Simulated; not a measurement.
The cell is COD entry 1523128, as deposited and not checked against the literature; nothing was relaxed.

An input for Li₃Pb and the output that it gave: DFT, PBE, PAW with the program's default frozen-core files, scalar-relativistic.

Command: `dft run input.yaml --threads 1 --pin off --max-ram 4096MiB --backend cpu --events-out ev --progress --plain --runs-dir out` The run took 27 s on 1 thread of Arm Neoverse V2 (shared host), peak memory 0.42 GiB.

```yaml
crystal:
  lattice:
    - [0.0, 3.3435, 3.3435]
    - [3.3435, 0.0, 3.3435]
    - [3.3435, 3.3435, 0.0]
  atoms:
    - { symbol: Li, position: [0.5, 0.5, 0.5] }
    - { symbol: Li, position: [0.25, 0.25, 0.25] }
    - { symbol: Li, position: [0.75, 0.75, 0.75] }
    - { symbol: Pb, position: [0.0, 0.0, 0.0] }
kpoints:
  mp_grid: { grid: [11, 11, 11] }
  band_path:
    path:
      - [0.0, 0.0, 0.0]
      - [0.5, 0.0, 0.5]
      - [0.625, 0.25, 0.625]
      - [0.375, 0.375, 0.75]
      - [0.0, 0.0, 0.0]
      - [0.5, 0.5, 0.5]
      - [0.5, 0.25, 0.75]
      - [0.5, 0.0, 0.5]
    npoints: 14
scf:
  occupations: { method: fermi_dirac, width: 0.05 }
hamiltonian:
  xc: pbe
  pseudopotentials: { kind: paw }
output:
  forces: true
  stress: true
  eigenvalues: true
  efg: { contact_densities: true }
  populations: true
  bader: true
  dos: { projected: true, de: 0.2, e_range: [-14, 8] }
  write_density: true
  write_potential: true
  elf: true
  volumetric_format: npy
```

Output:

```
Pb: output.efg is read without spin–orbit coupling, which moves field gradients at and beside such atoms by some per cent and up to a factor of two; PAW files take it under magnetization.noncollinear and magnetization.spin_orbit
Engine: dft
Pseudopotentials: kind: paw
Pseudopotential: Li, paw, valence charge 3, recommended cutoff 420 eV (normal)
Pseudopotential: Pb, paw, valence charge 14, recommended cutoff 420 eV (normal)
Functional definition: PBE
  parameter kappa = 0.804
  parameter beta = 0.06672455060314922
  exchange = pbe_x(kappa = kappa, mu = beta*pi^2/3)
  correlation = pbe_c(beta = beta)
Crystal: 4 atoms, lattice volume = 74.754 Å³
Basis set: ecut = 420 eV, 1459 PW (Γ), exchange–correlation on 64×64×64 points (8 copies of the dense FFT grid, shifted against one another)
Bands: 16, of which v1, the nominal top of the filled ones, is band 12 counted from 1 (11 counted from 0)
Symmetry: 48 space group operations
Space group: Fm-3m (ITA 225), of the structure as read, at distance tolerance 4.2e-5 Å
k-points: 56 of 1331
Non-local potential: Li, projectors of the file, l = 0: 3, l = 1: 2, l = 2: 1
Non-local potential: Pb, projectors of the file, l = 0: 2, l = 1: 2, l = 2: 2, l = 3: 2
PAW form: soft (Blöchl's): semilocal exchange-correlation on the pseudo side does not see the compensation charge
PAW one-centre angular grid: Li, 110 points (default); XC on 64 Gauss nodes
PAW one-centre angular grid: Pb, 590 points (default); XC on 64 Gauss nodes
Initial density: superposition of atomic densities (neutral atoms: chi_scale 0, normalization atom), corrected by the library's trained network
Initial wavefunctions: pseudopotential atomic-orbital guess
Functional: x = pbe(κ = 0.804, μ = 0.2195149727645171), c = pbe(β = 0.06672455060314922)
SCF iter   1: F=—  HF=-12521.793940 eV  |F-HF|=—  |Δ(HF+E_count)|=         —  Δρ=9.05e-4  dr2=4.93e-4  ethr=1.77e-3  ⟨swp⟩=6.1  Hψ=4595  notcnv=0
preconditioner: auto → Kerker (q_TF=auto, 2.242 Å⁻¹)  [metal: Δε(μ)=0.083 eV  Ē_g=14.753 eV  σ=0.050 eV  W_gap=0.36  n_scr=14 (ndim 8)  ℏωp=17.7 eV  f_vac=0.000  D(μ)=1.14/eV (n_scr^D=8)]
SCF iter   2: F=—  HF=-12521.792847 eV  |F-HF|=—  |Δ(HF+E_count)|=   1.09e-3  Δρ=5.96e-4  dr2=4.67e-4  ethr=2.14e-6  ⟨swp⟩=2.1  Hψ=1806  notcnv=0
SCF iter   3: F=—  HF=-12521.792807 eV  |F-HF|=—  |Δ(HF+E_count)|=   3.96e-5  Δρ=3.77e-4  dr2=2.24e-4  ethr=2.03e-6  ⟨swp⟩=1.0  Hψ=896  notcnv=0
SCF iter   4: F=—  HF=-12521.792757 eV  |F-HF|=—  |Δ(HF+E_count)|=   4.98e-5  Δρ=6.66e-5  dr2=4.79e-6  ethr=9.76e-7  ⟨swp⟩=1.9  Hψ=1063  notcnv=0
SCF iter   5: F=—  HF=-12521.792757 eV  |F-HF|=—  |Δ(HF+E_count)|=   5.64e-7  Δρ=1.93e-5  dr2=5.24e-7  ethr=2.08e-8  ⟨swp⟩=2.1  Hψ=1131  notcnv=0
SCF iter   6: F=-12521.792756 eV  HF=-12521.792756 eV  |F-HF|=3.97e-8  |Δ(HF+E_count)|=   1.11e-7  Δρ=6.28e-6  dr2=6.61e-8  ethr=4.35e-10  ⟨swp⟩=9.2  Hψ=5849  notcnv=0
SCF 1 converged in 6 iterations: F = -12521.792756 eV  dr2 = 6.61e-8
  greatest PAW one-centre occupation: 1.000 electrons in one spin orbital (limit 2), on the Li atom at site 2 (counted from 0), in its partial waves of l = 0
NSCF: frozen V_eff on 99 k-points
SCF converged after 6 iterations
Free energy (F): -12521.792756 eV
Harris-Foulkes:  -12521.792756 eV  (|F-HF|=3.97e-8)
Internal energy: -12521.782627 eV  (E = F + TS)
E sigma→0 (E₀):  -12521.787692 eV
Entropy (-TS):   -0.010129 eV (-2.532 meV/atom)
Fermi energy:    5.398407 eV
--- Per-component energies (eV) ---
  E_band       = -339.047108
  E_kinetic    = 357.151377
  E_local      = -1621.755841  (includes V_loc(G=0)·N_el)
  E_nonlocal   = 249.715458
  E_hartree    = 614.083678
  E_xc         = -252.001485
  E_vxc        = -173.113276  (∫ρ·V_xc dr)
  E_paw        = -10472.324493  (= ΣΔE_a)
  E_vpaw       = -379.206148  (= ΣTr[D̂ρ^β])
  E_aug_tail   = 0.000090  (compensation charges beyond the density's cutoff)
  E_ewald      = -1396.651412
  E_smearing   = -0.010129  (= −TS)
  E_closure    = 0.000000  (closes the sum)
  Σ components = -12521.792756   (vs F -12521.792756, Δ=0.00e0)
--- Forces (eV/Å), atoms counted from 1 ---
  atom   1  Li     0.00000000    -0.00000000     0.00000000
  atom   2  Li     0.00000000    -0.00000000     0.00000000
  atom   3  Li     0.00000000    -0.00000000    -0.00000000
  atom   4  Pb    -0.00000000    -0.00000000    -0.00000000
  max |Σ_I F_I| component: 2.43e-17 eV/Å
--- Stress (GPa, compression-positive) ---
        0.153920      -0.000000      -0.000000
       -0.000000       0.153920       0.000000
        0.000000      -0.000000       0.153920
  P = ⅓ Tr σ = 0.1539 GPa (1.539 kbar)
--- PAW observables at the nuclei: V_zz in 10²¹ V/m², potentials from the cell's mean, atoms counted from 1 ---
  atom   1  Li V_zz =    -0.000000   η = 0.0000   by run symmetry: forbidden
            electrostatic potential = -167.567926 V   contact ρ = 94.489341 e/Å³
  atom   2  Li V_zz =    -0.000000   η = 0.0000   by run symmetry: forbidden
            electrostatic potential = -168.148798 V   contact ρ = 94.601951 e/Å³
  atom   3  Li V_zz =    -0.000000   η = 0.0000   by run symmetry: forbidden
            electrostatic potential = -168.148798 V   contact ρ = 94.601951 e/Å³
  atom   4  Pb V_zz =    +0.000000   η = 0.0000   by run symmetry: forbidden
            electrostatic potential = -17474.275088 V   contact ρ = 16532094.139279 e/Å³
--- Band table (eV; the first three rows and the last of 56) ---
  k-point 0: bands = ["-41.0902", "-40.6159", "-40.6094", "-10.8649", "-10.8649", "-10.8649", "-10.8264", "-10.8264", "-3.4250", "6.6876", "6.6876", "6.6876", "7.7180", "8.8862", "8.8862", "8.8862"]
  k-point 1: bands = ["-41.0902", "-40.6158", "-40.6095", "-10.8641", "-10.8640", "-10.8640", "-10.8264", "-10.8264", "-3.3810", "5.7855", "6.5708", "6.5708", "8.0494", "9.0920", "9.0920", "9.5458"]
  k-point 2: bands = ["-41.0901", "-40.6154", "-40.6099", "-10.8619", "-10.8615", "-10.8615", "-10.8263", "-10.8263", "-3.2556", "4.5719", "6.3343", "6.3343", "8.0929", "9.1783", "9.1783", "10.1090"]
  k-point 55: bands = ["-41.0896", "-40.6129", "-40.6127", "-10.8550", "-10.8513", "-10.8410", "-10.8319", "-10.8223", "-2.4648", "3.2442", "3.2526", "3.8994", "8.3050", "9.7325", "10.7023", "11.1175"]
--- Löwdin populations: 4 sites ---
  site symbol       q [e]
     0     Li      2.4436
     1     Li      2.4247
     2     Li      2.4247
     3     Pb     15.4399
  spilling = 0.011613 (of n_electrons = 23.000000)
--- Bader charges: 4 sites ---
  site symbol  charge [e]  shift [e]
     0     Li      0.8300     0.0001
     1     Li      0.8184     0.0006
     2     Li      0.8184     0.0006
     3     Pb     -2.4668     0.0014
  estimated error of the sums over rays = 7.5e-5 e
```
